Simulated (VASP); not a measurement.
**GeS under changes of volume**

One of the cells (21.061 Å³/atom); the others are scaled copies at fixed shape and fractional positions:

```
CELL_PARAMETERS angstrom
1.94693 -5.56561 0.00000
1.94693 5.56561 0.00000
0.00000 0.00000 3.88733
ATOMIC_POSITIONS crystal
Ge 0.13830 0.86170 0.25000
Ge 0.86170 0.13830 0.75000
S 0.35090 0.64910 0.25000
S 0.64910 0.35090 0.75000
```

Measurements of this composition are mostly on another form, of space group No. 62.

* Program: VASP 6.6.1
* Functional: PBE
* Potentials or basis: VASP PAW PBE potentials, release 64 (Ge_d, S)
* Cutoff: 520 eV
* k mesh: 7 × 7 × 7
* Occupations: fermi-dirac, width 0.05 eV
* Spin: no spin polarisation

```csv
volume (Å³/atom),energy over the lowest point (meV/atom),pressure (GPa),gap on the mesh (eV),largest force (eV/Å)
19.409,?,?,?,?
19.822,17.55,4.4,0.64,0.513
20.235,8.09,2.9,0.72,0.373
21.061,0.00,0.2,0.86,0.124
21.474,0.72,-0.9,0.92,0.091
21.887,4.24,-1.9,0.98,0.217
```

What does the run at 19.409 Å³/atom give?

Energy over the lowest point 31.15 meV/atom; pressure 6.1 GPa; gap on the mesh 0.56 eV; largest force 0.677 eV/Å.

Worked out: A Birch-Murnaghan fit of order 3 (a polynomial in V^(-2/3)) to the other rows has its minimum at 21.17 Å³/atom with B0 = V·E''(V) = 60 GPa and B' = 3.9 at fixed shape and positions, which overstates the stiffness. It gives 31.11 meV/atom at 19.409 Å³/atom, against the run's 31.15, and -dE/dV = 6.1 GPa, against 6.1. A straight line through the other rows of the gap, of slope 3.43 eV per unit of ln V, extrapolates to 0.57 eV, against the run's 0.56.

Energies are extrapolated to zero smearing.

Caveats: an odd mesh through Γ misses points on the zone boundary, where band edges often lie. Spin-orbit coupling on Ge is left out.

Timing: 6 timed runs behind this (PBE equation of state; inputs of 4 atoms) took 3.1 to 4.1 min of wall time each (median 3.4 min), on one MPI rank of AMD EPYC 7R43 (Zen 3). Launch command: `mpirun -np 1 vasp_std > vasp.out`. The hosts were shared, so the times are rough.
